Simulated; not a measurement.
Level of theory: DFT PBE, scalar-relativistic, plane waves, PAW, and for the lanthanide a 4f-in-core norm-conserving potential. All cells share a 690 eV cutoff and Γ-centred k meshes spaced at most about 0.3 Å⁻¹ (about 0.25 or finer for metals, 2π included). No spin polarisation.

All energies are static (0 K, no zero-point motion).

Question: Which of these relaxed structures of TmN is the lowest in energy?
A.

```
Tm N
1.0
     0.00000    2.58173    2.58173
     2.58173    0.00000    2.58173
     2.58173    2.58173    0.00000
Tm N
1 1
Cartesian
  3.8726 3.8726 3.8726
  0.0000 0.0000 0.0000
```

B.

```
Tm N
1.0
     2.94161    0.00000    0.00000
     0.00000    2.94161    0.00000
     0.00000    0.00000    2.94161
Tm N
1 1
Cartesian
  0.0000 0.0000 0.0000
  1.4708 1.4708 1.4708
```

C.

```
Tm N
1.0
     0.00000    2.39946    2.39946
     2.39946    0.00000    2.39946
     2.39946    2.39946    0.00000
Tm N
1 1
Direct
  0.50000 0.50000 0.50000
  0.00000 0.00000 0.00000
```

Answer: C. The next of these, A, lies 253 meV/atom higher. Forms: C rock salt type, Fm-3m; A zinc blende type, F-43m; B caesium chloride type, Pm-3m. Counting N atoms around Tm (those within 1.25 times the shortest such distance or 1.15 times the sum of covalent radii, 1.27 where that leaves under three): C has Tm 6; A has Tm 4; B has Tm 8. Origin: A and B, invented; C, reached from a cell as deposited in COD, among other starts.

Cells relaxed within their symmetry can be saddle points. Some types were kept out of the candidates beforehand, so the set may lack a known form.

The lanthanide is trivalent by construction, without f bands, f moments or other valences.
